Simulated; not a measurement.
This script for a band structure of ZnIn2S4, space group P6_3mc with the Python package of the program (0.2.0) holds a mistake.

The script, `znin2s4_bands.py`:
```python
"""Bands of ZnIn2S4 along a path through the zone."""

from pathlib import Path

import dft as az
from ase import Atoms
import matplotlib.pyplot as plt
import numpy as np
from pymatgen.core import Structure

atoms = Atoms(
    ["Zn", "Zn", "In", "In", "In", "In", "S", "S", "S", "S", "S", "S", "S", "S"],
    scaled_positions=[
        (0.0, 0.0, 0.406),
        (0.0, 0.0, 0.906),
        (1 / 3, 2 / 3, 0.094),
        (2 / 3, 1 / 3, 0.594),
        (2 / 3, 1 / 3, 0.25),
        (1 / 3, 2 / 3, 0.75),
        (2 / 3, 1 / 3, 0.438),
        (1 / 3, 2 / 3, 0.938),
        (0.0, 0.0, 0.0625),
        (0.0, 0.0, 0.5625),
        (1 / 3, 2 / 3, 0.194),
        (2 / 3, 1 / 3, 0.694),
        (0.0, 0.0, 0.306),
        (0.0, 0.0, 0.806),
    ],
    cell=[
        (3.85, 0.0, 0.0),
        (-1.925, 3.3342, 0.0),
        (0.0, 0.0, 24.68),
    ],
    pbc=True,
)
system = az.Crystal.from_ase(atoms)

# vertices of the path, as fractions of the reciprocal vectors
path = [
    ("G", (0.0, 0.0, 0.0)),
    ("M", (0.5, 0.0, 0.0)),
    ("K", (0.33333, 0.33333, 0.0)),
    ("G", (0.0, 0.0, 0.0)),
    ("A", (0.0, 0.0, 0.5)),
    ("L", (0.5, 0.0, 0.5)),
]
job = (
    system.calculation()
    .occupations("Fixed")
    .functional("pbesol")
    .kpoints(12, 12, 1, center="gamma")
    .basis(420)
    .band_structure([point for _, point in path], intervals=8)
    .scf(extra_bands=8)
    .density()
    .potential()
    .electron_localization_function()
    .output_files(volumetric_format="npy")
)
outcome = job.run()
summary = outcome.report

print(f"free energy      {summary['free_energy_ev']:.5f} eV")
print(f"per atom         {summary['free_energy_ev'] / len(outcome.lattice.sites):.5f} eV")
print(f"SCF iterations   {summary['n_iterations']}  (converged: {summary['converged']})")

folder = Path(outcome.write_results("fields"))
print("densities in e/A^3, potentials in eV, ELF without unit")
for name in sorted(p.name for p in folder.glob("*.npy")):
    field = np.load(folder / name)
    print(f"{name:16s} {str(field.shape):16s} min {field.min():10.4f}  mean {field.mean():10.4f}  max {field.max():10.4f}")

final = Structure(outcome.lattice.cell_ang, [s.symbol for s in outcome.lattice.sites], [s.position_frac for s in outcome.lattice.sites])
print(final.to(fmt="poscar"))

bands = outcome.band_structure()
fermi = bands.fermi_energy_ev
print(f"zero of the bands: {fermi:.3f} eV, the Fermi level found on the SCF mesh")
reciprocal = 2 * np.pi * np.linalg.inv(outcome.lattice.cell_ang).T
steps = np.linalg.norm(np.diff(bands.kpoints_frac @ reciprocal, axis=0), axis=1)
distance = np.concatenate([[0], np.cumsum(steps)])
fig, ax = plt.subplots(figsize=(5, 4))
for channel, colour in zip(bands.channels, ("C0", "C3")):
    ax.plot(distance, channel.eigenvalues_ev - fermi, colour, lw=1)
ax.set_xticks(distance[::8], [label for label, _ in path])
ax.set(ylim=(-6, 6), ylabel="E - E_F (eV)", xlim=(0, distance[-1]))
ax.grid(axis="x")
fig.savefig("bands.png", dpi=100)
first = bands.channels[0].eigenvalues_ev - fermi
near = np.argsort(np.abs(first.mean(axis=0)))[:4]
for band in sorted(near):
    print(f"band {band + 1}: {first[:, band].min():.3f} to {first[:, band].max():.3f} eV")
```

```console
$ python znin2s4_bands.py
RunWarning: iter 3: σ=0 fill of 62 bands saw a band overlap (occupied 7.1384 eV > unoccupied 7.1058 eV) — on an unconverged iterate often a transient of an unconverged empty band; one that stands at the close is told there (band_overlap_at_count); if the run fails to converge, the spectrum is likely genuinely metallic at σ=0 — use a smearing of finite width or the tetrahedron method (which not every kind of run takes: see the entry of scf.occupations.method in the input reference), with at [...]
RunWarning: a fill by count may have filled part of one level: at k-index 0 the highest filled band, 7.134361 eV, and the lowest empty band, 7.134636 eV, stand 2.758e-4 eV apart, within the solve's uncertainty, 3.162e-4 eV. If they are one level, whatever splits it, however little, can move the result. A smearing (`scf.occupations.method` with a `width`) well over the split that the run's distortions make, where the deck can take one, can fill the level evenly. On an open shell (a free atom, a [...]
RunWarning: the bands overlap at the fill by count (62 filled at each k-point of a channel): the highest filled level, 7.134361 eV at k-index 0, stands 0.0340 eV over the lowest empty one, 7.100311 eV at k-index 1, so that a fill of the lowest levels lies lower and no gap is reported. A metal, or a carrier in a host's bands, wants a smearing of finite width or the tetrahedron method (`scf.occupations.method`). A defect's level that its images broaden is meant whole, and this fill is then the right one; a shifted mesh or single k-points narrow the overlap
free energy      -35749.98580 eV
per atom         -2553.57041 eV
SCF iterations   9  (converged: True)
densities in e/A^3, potentials in eV, ELF without unit
elf.npy          (27, 27, 180)    min     0.0000  mean     0.3110  max     0.9408
rho.npy          (27, 27, 180)    min    -0.0308  mean     0.3914  max    46.0360
v_es.npy         (27, 27, 180)    min   -41.2109  mean     3.7377  max    12.7645
v_tot.npy        (27, 27, 180)    min   -72.0904  mean    -5.9423  max     9.2181
Zn2 In4 S8
1.0
   3.8500012675322588    0.0000000000000000    0.0000000000000000
  -1.9250006337661294    3.3341989022852250    0.0000000000000000
   0.0000000000000000    0.0000000000000000   24.6799999999999997
Zn In S
2 4 8
direct
   0.0000000000000000    0.0000000000000000    0.4060000000000000 Zn
   0.0000000000000000    0.0000000000000000    0.9060000000000000 Zn
   0.3333333333333333    0.6666666666666666    0.0940000000000000 In
   0.6666666666666666    0.3333333333333333    0.5940000000000000 In
   0.6666666666666666    0.3333333333333333    0.2500000000000000 In
   0.3333333333333333    0.6666666666666666    0.7499999999999999 In
   0.6666666666666666    0.3333333333333333    0.4380000000000000 S
   0.3333333333333333    0.6666666666666666    0.9379999999999999 S
   0.0000000000000000    0.0000000000000000    0.0625000000000000 S
   0.0000000000000000    0.0000000000000000    0.5625000000000000 S
   0.3333333333333333    0.6666666666666666    0.1940000000000000 S
   0.6666666666666666    0.3333333333333333    0.6940000000000000 S
   0.0000000000000000    0.0000000000000000    0.3060000000000000 S
   0.0000000000000000    0.0000000000000000    0.8060000000000000 S

zero of the bands: 7.134 eV, the Fermi level found on the SCF mesh
band 61: -1.058 to 0.000 eV
band 62: -1.050 to 0.000 eV
band 63: -0.061 to 1.591 eV
band 64: 0.000 to 1.596 eV
```
(Warnings from the package without file and line, shortened.)

The script ran to its end, but the result can't be trusted. Why?

The fault: fixed occupations, though the bands overlap at this level of theory. The correction:

```diff
--- before
+++ after
@@ -48,3 +48,3 @@
     system.calculation()
-    .occupations("Fixed")
+    .occupations("fermi_dirac", width=0.1)
     .functional("pbesol")
```

After the fix:

Running `python znin2s4_bands.py` prints:
```text
free energy      -35750.00457 eV
per atom         -2553.57175 eV
SCF iterations   9  (converged: True)
densities in e/A^3, potentials in eV, ELF without unit
elf.npy          (27, 27, 180)    min     0.0000  mean     0.3110  max     0.9406
rho.npy          (27, 27, 180)    min    -0.0309  mean     0.3914  max    46.0343
v_es.npy         (27, 27, 180)    min   -41.2711  mean     3.7377  max    12.7198
v_tot.npy        (27, 27, 180)    min   -72.1505  mean    -5.9423  max     9.2060
Zn2 In4 S8
1.0
   3.8500012675322588    0.0000000000000000    0.0000000000000000
  -1.9250006337661294    3.3341989022852250    0.0000000000000000
   0.0000000000000000    0.0000000000000000   24.6799999999999997
Zn In S
2 4 8
direct
   0.0000000000000000    0.0000000000000000    0.4060000000000000 Zn
   0.0000000000000000    0.0000000000000000    0.9060000000000000 Zn
   0.3333333333333333    0.6666666666666666    0.0940000000000000 In
   0.6666666666666666    0.3333333333333333    0.5940000000000000 In
   0.6666666666666666    0.3333333333333333    0.2500000000000000 In
   0.3333333333333333    0.6666666666666666    0.7499999999999999 In
   0.6666666666666666    0.3333333333333333    0.4380000000000000 S
   0.3333333333333333    0.6666666666666666    0.9379999999999999 S
   0.0000000000000000    0.0000000000000000    0.0625000000000000 S
   0.0000000000000000    0.0000000000000000    0.5625000000000000 S
   0.3333333333333333    0.6666666666666666    0.1940000000000000 S
   0.6666666666666666    0.3333333333333333    0.6940000000000000 S
   0.0000000000000000    0.0000000000000000    0.3060000000000000 S
   0.0000000000000000    0.0000000000000000    0.8060000000000000 S

zero of the bands: 7.125 eV, the Fermi level found on the SCF mesh
band 61: -1.096 to -0.046 eV
band 62: -1.075 to -0.046 eV
band 63: -0.096 to 1.613 eV
band 64: -0.046 to 1.617 eV
```

Reading the output:
- Absolute energies stand on the zero of these potentials, so only differences at equal settings mean something.
- The computed bands are complete only to about 3.1 eV above the Fermi level.
- The fields are valence quantities on the plane-wave grid; their values near the nuclei depend on the potentials.
- The starting cell is as deposited in a crystallographic database; the results hold for this polymorph, which needn't be the stable one.
- Gaps and levels are Kohn-Sham values on a finite set of k-points, without spin-orbit coupling.
- Finished in 110 s on 1 thread of Arm Neoverse V1, on a shared host, peak memory 0.98 GiB.
